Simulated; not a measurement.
# What a change of settings does to a run on LuN

The cell is COD entry 9008670, as deposited and not checked against the literature; nothing was relaxed.

First run: DFT, PBE, all-electron LAPW, Dirac equation with spin-orbit coupling.

Command: `dft run input.yaml --threads 1 --pin off --max-ram 2048MiB --backend cpu --events-out ev --progress --plain --runs-dir out` The run took 2.5 min on 1 thread of Arm Neoverse V2 (shared host), peak memory 0.66 GiB.

```yaml
crystal:
  lattice:
    - [0.0, 2.383, 2.383]
    - [2.383, 0.0, 2.383]
    - [2.383, 2.383, 0.0]
  atoms:
    - { symbol: Lu, position: [0.0, 0.0, 0.0] }
    - { symbol: "N", position: [0.5, 0.5, 0.5] }
kpoints:
  mp_grid: { grid: [9, 9, 9] }
  band_path:
    path:
      - [0.0, 0.0, 0.0]
      - [0.5, 0.0, 0.5]
      - [0.625, 0.25, 0.625]
      - [0.375, 0.375, 0.75]
      - [0.0, 0.0, 0.0]
      - [0.5, 0.5, 0.5]
      - [0.5, 0.25, 0.75]
      - [0.5, 0.0, 0.5]
    npoints: 5
scf:
  occupations: { method: fermi_dirac, width: 0.03 }
hamiltonian:
  xc: pbe
  pseudopotentials: { kind: all_electron, lapw: { basis_error: 0.00025 } }
output:
  forces: true
  stress: true
  eigenvalues: true
magnetization:
  noncollinear: true
  spin_orbit: true
```

Result: converged; pressure -0.99 GPa; no gap on the k mesh; 8 SCF iterations.

The input is then changed:

```diff
@@ -8,5 +8,5 @@
     - { symbol: "N", position: [0.5, 0.5, 0.5] }
 kpoints:
-  mp_grid: { grid: [9, 9, 9] }
+  mp_grid: { grid: [6, 6, 6] }
   band_path:
     path:
```

(1) What does the second run give?

## Answers

(1) It converged; energy at zero smearing +4.3 meV/atom from the first run; pressure -1.10 GPa; no gap on the k mesh; 9 SCF iterations.
